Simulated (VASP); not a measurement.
A run of VASP 6.6.1 is set up as follows.

INCAR

```
SYSTEM = LaSi3Ir
ALGO     = Normal         ! electronic algorithm
EDIFF    = 1E-6           ! SCF threshold, eV
EDIFFG   = -0.005         ! ionic threshold
ENCUT    = 600            ! plane-wave cutoff, eV
GGA      = PE             ! functional
IBRION   = 2              ! ionic algorithm
ISIF     = 3              ! what is computed and relaxed
ISMEAR   = -1             ! smearing method
IVDW     = 12             ! dispersion correction
LASPH    = .TRUE.         ! aspherical terms in the spheres
LCHARG   = .FALSE.        ! write CHGCAR
LREAL    = .FALSE.        ! projectors in reciprocal space
LWAVE    = .FALSE.        ! write WAVECAR
NELM     = 80             ! most SCF steps
NSW      = 60             ! ionic steps
PREC     = Accurate       ! precision mode
SIGMA    = 0.05           ! smearing width, eV
```

File KPOINTS:

```
k-points
0
G
  7 7 7
  0 0 0
```

File POSCAR:

```
LaSi3Ir
1.0
   -2.1390000000      2.1390000000      4.9150000000
    2.1390000000     -2.1390000000      4.9150000000
    2.1390000000      2.1390000000     -4.9150000000
Ir La Si
1 1 3
Direct
    0.6553000000      0.6553000000      0.0000000000
    0.0000000000      0.0000000000      0.0000000000
    0.4112000000      0.4112000000      0.0000000000
    0.2615000000      0.7615000000      0.5000000000
    0.7615000000      0.2615000000      0.5000000000
```

Potentials or basis: VASP PAW PBE potentials, release 64 (Ir, La, Si).

Run with:

```sh
$ cat potpaw_PBE.64/Ir/POTCAR potpaw_PBE.64/La/POTCAR potpaw_PBE.64/Si/POTCAR > POTCAR
$ mpirun -np 1 vasp_std > vasp.out
```

**Question.** Predict the dispersion energy per atom.

**Answer.** -0.486 eV.

**Question.** Predict the relaxed volume.

**Answer.** 17.66 Å³/atom.

**Question.** Estimate the band gap on the k mesh.

**Answer.** None (metal or under the smearing width).

**Question.** Predict the space group after relaxing (to 0.05 Å).

**Answer.** I4mm (No. 107).

Forces on the atoms (eV/Å):
```
Ir   0.000  0.000  0.004
La   0.000  0.000 -0.003
Si   0.000  0.000 -0.004
Si   0.000  0.000  0.002
Si   0.000  0.000  0.002
```

Caveat: pairwise dispersion overbinds metals, which lowers pressure and volume. The run has no spin-orbit coupling, so splittings on Ir, La are missing.

Timing: the PBE+D3(BJ) cell relaxation behind this (5 atoms in its input) needed 15 min of wall time on one MPI rank of AMD EPYC 7R43 (Zen 3). The host was shared with other jobs.
